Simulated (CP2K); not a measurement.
## Al2O3 in CP2K: the effect of pseudo set

Al2O3:

```
Al O
1.0
     5.28129    0.00000    0.00000
     2.16224    4.81838    0.00000
    -1.83722   -1.18928    4.65786
Al O
4 6
Direct
  0.74202 0.92725 0.41896
  0.25798 0.07275 0.58104
  0.92725 0.74202 0.91896
  0.07275 0.25798 0.08104
  0.39269 0.18062 0.35495
  0.95736 0.04264 0.25000
  0.81938 0.60731 0.14505
  0.60731 0.81938 0.64505
  0.04264 0.95736 0.75000
  0.18062 0.39269 0.85495
```

The cell comes from a database or a generator and needn't be the stable form of this composition.

Alike in all runs:

- Program: CP2K 2026.2
- Task: single point
- Functional: PBE
- Density cutoff: 8163 eV
- k mesh: 5 × 5 × 5
- Occupations: fermi-dirac, width 0.05 eV
- Spin: no spin polarisation

```csv
pseudo set,gap on the mesh (eV),pressure (GPa),largest force (eV/Å)
PBE,4.61,0.2,0.06
PADE,4.68,-6.3,0.38
BLYP,4.59,0.0,0.06
SCAN,?,?,?
PBE0,4.61,-0.8,0.09
```

What does the run with pseudo set SCAN give?

gap on the mesh 4.78 eV; pressure -1.7 GPa; largest force 0.14 eV/Å.

Caveats: the basis of atomic orbitals isn't converged, which shifts pressures, moduli and gaps; the potentials were made for another functional, which shifts forces and pressure (some runs).

Timing: 5 timed runs behind this (PBE single point; inputs of 10 atoms) needed 63 to 66 s of wall time each (median 66 s), on one thread of Arm Neoverse V1. Launch command: `OMP_NUM_THREADS=1 cp2k.psmp -i al2o3_scf.inp -o al2o3_scf.out`. The hosts were shared with other jobs.
